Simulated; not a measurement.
# HfRu: pressure against volume

An exercise on one series of results from a longer session: the logs are not shown, and one member is left open.

Method: DFT LDA, scalar-relativistic.

### Starting point

It takes space group Pm-3m (No. 221, cubic). The conventional cell has a = 3.225 Å, b = 3.225 Å, c = 3.225 Å, α = 90.00°, β = 90.00°, γ = 90.00°. Hf (site symmetry m-3m) is surrounded by 8 Ru at 2.79 Å. Ru (site symmetry m-3m) is surrounded by 8 Hf at 2.79 Å.

As a file:

```
Hf Ru
1.0
     3.22513    0.00000    0.00000
     0.00000    3.22513    0.00000
     0.00000    0.00000    3.22513
Hf Ru
1 1
Direct
  0.00000 0.00000 0.00000
  0.50000 0.50000 0.50000
```

Structure from a Materials Project entry, not relaxed further.

Atoms are numbered in the order of the input: Hf1, Ru2.

The first run:

Contents of input.yaml:

```yaml
crystal:
  lattice:
    - [3.1598522237, 0.0, 0.0]
    - [0.0, 3.1598522237, 0.0]
    - [0.0, 0.0, 3.1598522237]
  atoms:
    - { symbol: Hf, position: [0.0, 0.0, 0.0] }
    - { symbol: Ru, position: [0.5, 0.5, 0.5] }
kpoints:
  mp_grid: { grid: [10, 10, 10] }
scf:
  occupations: { method: fermi_dirac, width: 0.05 }
hamiltonian:
  xc: lda
  pseudopotentials: { kind: all_electron, lapw: { basis_error: 0.001 } }
output:
  forces: true
  stress: true
  eigenvalues: true
```

Steps of the session up to this table: Volume × 0.9405, LAPW; Volume × 0.9405, PAW; Volume × 0.9405, crystal datasets; Volume × 0.98, LAPW; Volume × 0.98, PAW; Volume × 1.02, LAPW; Volume × 1.02, PAW; Volume × 1.06, LAPW; Volume × 1.06, PAW; Volume × 1.06, crystal datasets.

One of the session's tables, all rows but one given; the rest of the session is left out.

It belongs to the step «The equation of state». 

| method | volume (Å³/atom) | pressure (GPa) |
| --- | --- | --- |
| LAPW | 15.775 | 4.93 |
| LAPW | 16.438 | -4.48 |
| LAPW | 16.773 | -8.50 |
| LAPW | 17.108 | -12.10 |
| LAPW | 17.779 | -18.20 |
| PAW | 15.775 | 4.85 |
| PAW | 16.438 | -4.54 |
| PAW | 16.773 | -8.56 |
| PAW | 17.108 | ? |
| PAW | 17.779 | -18.24 |
| crystal datasets | 15.775 | 4.93 |
| crystal datasets | 16.773 | -8.50 |
| crystal datasets | 17.779 | -18.21 |

Estimate the missing values for PAW, 17.108.

As computed: pressure (GPa): -12.15. In the column «pressure (GPa)» it lies between LAPW, 17.779 (-18.20) and LAPW, 17.108 (-12.10).

To keep in mind: Warnings in the runs' records: gradients without spin orbit, crystal datasets made.

Run times: 13 timed runs behind this (inputs of 2 atoms) needed 7.7 to 61 s of wall time each (median 28 s), on one thread (processor not recorded). The program was a development build.
